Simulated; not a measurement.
## A vibration from a frozen displacement in TiRh

Computed with an electronic-structure code, DFT r2SCAN, scalar-relativistic, plane waves, PAW. Settings: plane waves to 500 eV, k-mesh 16×16×14 (Γ-centred), Gaussian smearing 0.15 eV. No spin polarisation. Energies are free energies at this smearing, counted from the undisturbed cell; pressure is positive in compression.

Zero of the scan (as given, not relaxed at this level; it stands at -3.1 GPa, and it needn't be the usual structure):

```xyz
2
Lattice="2.9880 0.0000 0.0000 0.0000 2.9880 0.0000 0.0000 0.0000 3.3500" Properties=species:S:1:pos:R:3 pbc="T T T"
Ti    1.4940    1.4940    1.6750
Rh    0.0000    0.0000    0.0000
```

Every Ti atom is moved by x along the Cartesian unit vector (0.000, 1.000, 0.000); the cell and all other atoms stay fixed. The cell's volume is 29.91 Å³; the moved atoms weigh 47.867 u together and the others 102.906 u. Some rows repeat others by symmetry and weren't run.

| x (Å) | ΔE (meV/cell) | total force on the moved atoms along the move (eV/Å) | pressure (GPa) |
| --- | --- | --- | --- |
| -0.5000 | 379.54 | 1.5121 | 8.0723 |
| -0.4375 | 295.22 | 1.1980 | 5.8933 |
| -0.3750 | 226.99 | 1.0152 | 3.8339 |
| -0.3125 | 165.98 | 0.9400 | 1.8809 |
| -0.2500 | 110.55 | 0.8218 | 0.1786 |
| -0.1875 | 64.16 | 0.6576 | -1.2147 |
| -0.1250 | 29.10 | 0.4587 | -2.2480 |
| 0.0000 | 0.00 | 0.0000 | -3.0803 |
| 0.1250 | 29.10 | -0.4587 | -2.2480 |
| 0.1875 | 64.16 | -0.6576 | -1.2147 |
| 0.2500 | 110.55 | -0.8218 | 0.1786 |
| 0.3125 | 165.98 | -0.9400 | 1.8809 |
| 0.3750 | 226.99 | -1.0152 | 3.8339 |
| 0.4375 | 295.22 | -1.1980 | 5.8933 |
| 0.5000 | 379.54 | -1.5121 | 8.0723 |

Problem. What frequency belongs to this motion?

Solution. The force constant is k = −dF/dx = 3.670 eV/Å², from the parabola through x = -0.1250, 0 and 0.1250. In every cell the moved atoms swing against the rest, so the mass is μ = m₁m₂/(m₁ + m₂) = 32.670 u, and ν̃ = 521.5 cm⁻¹ × √(|k|/μ) = 175 cm⁻¹, at this cell's pressure of -3.1 GPa. To first order in x, and within 1 %, the force on every atom lies along the move and, within each of the two groups, in proportion to the atom's mass, so this is itself a mode at the zone centre of this cell.

Problem. How far does the harmonic law reach?

Solution. At x = -0.500 Å, kx²/2 = 458.70 meV against the computed 379.54 meV (-17.3 %): the well softens in this direction at large amplitude.

Problem. The pressure changes with x². What does that say about the frequency under compression?

Solution. With E = k(V)x²/2, k ∝ V^(−2γ) and x scaling with the cell as V^(1/3), P − P0 = −∂E/∂V = (2γ − 2/3) ΔE/V. At x = 0.1875 Å, V(P − P0) = 29.91 × 1.86563 / 160.2 eV = 348.27 meV and ΔE = 64.16 meV, so γ = 1/3 + V(P − P0)/(2ΔE) = 3.05. This is the Grüneisen parameter of the motion under uniform scaling of the cell: shrinking the cell evenly by 1 % in volume raises the frequency by about 3.05 %.

In a metal these slopes depend on the k mesh and the smearing.

Timing: 8 of the runs behind this (r2SCAN single point; inputs of 2 atoms) took 29 to 84 s of wall time each (median 65 s), on one thread of Arm Neoverse V1 or Arm Neoverse V2. Launch command: `dft run input.yaml --threads 1 --pin off --max-ram 2560MiB --backend cpu --events-out ev --progress --plain --runs-dir out`. The hosts were shared with other jobs. The program was a development build.
